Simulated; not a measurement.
MnAu: the effect of functional

Crystal: MnAu.

```
Au Mn
1.0
     3.12363    0.00000    0.00000
     0.00000    3.12363    0.00000
     0.00000    0.00000    3.24230
Au Mn
1 1
Cartesian
  0.0000 0.0000 0.0000
  1.5618 1.5618 1.6211
```

The cell comes from a database or a generator and needn't be the stable form of this composition.

The cell isn't the ideal one: volume scaled by 0.94.

Alike in all runs:

```yaml
Program: an electronic-structure code
Task: single point
Potentials_or_basis: built-in PAW
k_mesh: 8 × 8 × 8
Occupations: fermi-dirac, width 0.05 eV
Spin: collinear spin, ferromagnetic start
Starting_moments: "[0.0, 4.0] μB"
```

```csv
functional,cutoff,pressure (GPa),moment (μB)
LDA,420 eV (not typed: the program's choice for these potentials),-7.3,3.89
PBEsol,420 eV (not typed: the program's choice for these potentials),?,?
r2SCAN,500 eV (not typed: the program's choice for these potentials),6.7,4.28
```

Problem. What does the run with functional PBEsol give?

Solution. Pressure -1.4 GPa; moment 3.96 μB.

Caveats: the PAW data sets come from PBE, with cores solved anew for the run's functional, which leaves a small shift of forces and pressure; the magnetic or orbital state may not be the lowest (some runs).

Wall-clock times with 2 atoms in the input: LDA single point, 11 s; PBEsol single point, 15 s; r2SCAN single point, 26 s. They ran on 2 threads of Intel Xeon at 2.5 GHz (Skylake/Cascade Lake). The times give a sense of scale, and aren't a controlled comparison. The hosts were shared with other jobs. The program was a development build.
